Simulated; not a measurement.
## NbN: frozen-core PAW against all-electron methods

```
Nb N
1.0
     0.00000    2.23839    2.19450
     2.23839    0.00000    2.19450
     2.23839    2.23839    0.00000
Nb N
1 1
Cartesian
  2.2384 2.2384 2.1945
  0.0000 0.0000 0.0000
```

Atoms are numbered in the order listed.

The cell is COD entry 1538667, as deposited and not checked against the literature; nothing was relaxed. The listed cell was then made from it by scaling, straining or moving an atom.

All numbers are computed: DFT, PBEsol, PAW with the program's default frozen-core files, scalar-relativistic; DFT, PBEsol, all-electron LAPW, scalar-relativistic.

For PAW: a Γ-centred 14×14×14 k mesh, Fermi–Dirac smearing of 0.08 eV, cutoff 420 eV, no spin polarisation; the PAW files were made with PBE, and the program remakes their frozen cores for this functional. LAPW targets a basis error of 1 meV/atom. The runs share mesh, smearing and spin set-up. Plane-wave (PAW) pressures include the program's estimate of the Pulay term.

Stress and pressure are positive in compression.

The change that made this cell: equal xx and yy strain of +2 %.

PAW results:

```
       quantity     PAW
 pressure (GPa)  -13.39
stress xx (GPa)  -16.39
stress zz (GPa)   -7.39
```

**Question.** What does full-potential LAPW give for the same quantities?

**Answer.** 
| quantity | LAPW |
| --- | --- |
| pressure (GPa) | -13.44 |
| stress xx (GPa) | -16.44 |
| stress zz (GPa) | -7.46 |

Timing: of two timed runs behind this (inputs of 2 atoms), the shorter needed 4.7 s of wall time and the longer 39 s, on one thread of Intel Xeon Platinum 8488C (Sapphire Rapids). Launch command: `dft run input.yaml --threads 1 --pin off --max-ram 3072MiB --backend cpu --events-out ev --progress --plain --runs-dir out`. The hosts were shared with other jobs. The program was a development build.
